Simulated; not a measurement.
Space group I4/mmm (No. 139). a = 3.175 Å, b = 3.175 Å, c = 7.898 Å, α = 90.00°, β = 90.00°, γ = 90.00°
```json
{"atom": "Ta", "site": "2a", "symmetry": "4/mmm", "x": "0.0000", "y": "0.0000", "z": "0.0000"}
{"atom": "Ni", "site": "4e", "symmetry": "4mm", "x": "0.0000", "y": "0.0000", "z": "0.3339"}
```

Equation of state of this TaNi$_{2}$ structure (not necessarily the ground state), with shape and atoms relaxed at each volume where symmetry leaves them free. It has no gap at any of these volumes. All numbers below come from an electronic-structure code, DFT PBE, scalar-relativistic, plane waves, PAW.

Cutoff 420 eV; k points 18×18×18 on the computed 3-atom cell (Γ-centred); Gaussian smearing, width 0.10 eV; no spin polarisation.

```csv
V (Å³/atom),E − E(largest V) (meV/atom),P (GPa)
11.677,86.60,36.30
12.075,11.05,24.86
12.473,-38.32,15.17
12.871,-65.50,6.96
13.269,-73.88,0.00
13.667,-66.35,-5.89
14.065,-45.36,-10.86
14.596,0.00,-16.29
```

**Question.** Fit a third-order Birch–Murnaghan equation to E(V).

**Answer.** V0 = 13.27 Å³/atom, B0 = 213 GPa, B0' = 4.5.

Spin-orbit coupling is left out, which matters for the bands of heavy elements.

Cost: 8 runs of about 6.6 core-minutes in all, on AMD EPYC 9R45 (Zen 5) (shared hosts).